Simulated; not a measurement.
**SnP: computed DOS**

```
CELL_PARAMETERS angstrom
-1.91550 1.91550 2.98150
1.91550 -1.91550 2.98150
1.91550 1.91550 -2.98150
ATOMIC_POSITIONS crystal
Sn 0.00000 0.00000 0.00000
P 0.42800 0.42800 0.00000
```

The cell is COD entry 4343767, as deposited and not checked against the literature; nothing was relaxed.

No spin–orbit coupling, which matters for the heavy atoms here.

Theory: DFT, PBEsol, all-electron LAPW, scalar-relativistic.

Sampling and basis: a Γ-centred 13×13×13 k mesh, Fermi–Dirac smearing of 0.05 eV, basis error target 0.5 meV/atom, no spin polarisation.

States per eV and cell, averaged over 0.4 eV, from -8.6 to 2.4 eV, with energies (bin centres) from the Fermi level; empty bins are left out. 

```json
{"E (eV)": "-8.5", "total": "0.06"}
{"E (eV)": "-8.1", "total": "0.54"}
{"E (eV)": "-7.7", "total": "0.89"}
{"E (eV)": "-7.3", "total": "1.01"}
{"E (eV)": "-6.9", "total": "0.73"}
{"E (eV)": "-6.5", "total": "0.56"}
{"E (eV)": "-6.1", "total": "0.41"}
{"E (eV)": "-5.7", "total": "0.35"}
{"E (eV)": "-5.3", "total": "0.48"}
{"E (eV)": "-4.9", "total": "0.78"}
{"E (eV)": "-4.5", "total": "0.77"}
{"E (eV)": "-4.1", "total": "0.88"}
{"E (eV)": "-3.7", "total": "1.02"}
{"E (eV)": "-3.3", "total": "1.21"}
{"E (eV)": "-2.9", "total": "1.25"}
{"E (eV)": "-2.5", "total": "1.26"}
{"E (eV)": "-2.1", "total": "1.28"}
{"E (eV)": "-1.7", "total": "1.17"}
{"E (eV)": "-1.3", "total": "1.07"}
{"E (eV)": "-0.9", "total": "0.69"}
{"E (eV)": "-0.5", "total": "0.59"}
{"E (eV)": "-0.1", "total": "0.51"}
{"E (eV)": "0.3", "total": "0.61"}
{"E (eV)": "0.7", "total": "0.94"}
{"E (eV)": "1.1", "total": "0.85"}
{"E (eV)": "1.5", "total": "0.24"}
{"E (eV)": "1.9", "total": "0.61"}
{"E (eV)": "2.3", "total": "1.20"}
```

Timing: the run behind this (2 atoms in its input) took 60 s of wall time on one thread of Intel Xeon Platinum 8488C (Sapphire Rapids), with a peak memory of 0.57 GiB. Command: `dft run input.yaml --threads 1 --pin off --max-ram 3072MiB --backend cpu --events-out ev --progress --plain --runs-dir out`. The host was shared with other jobs. The program was a development build.
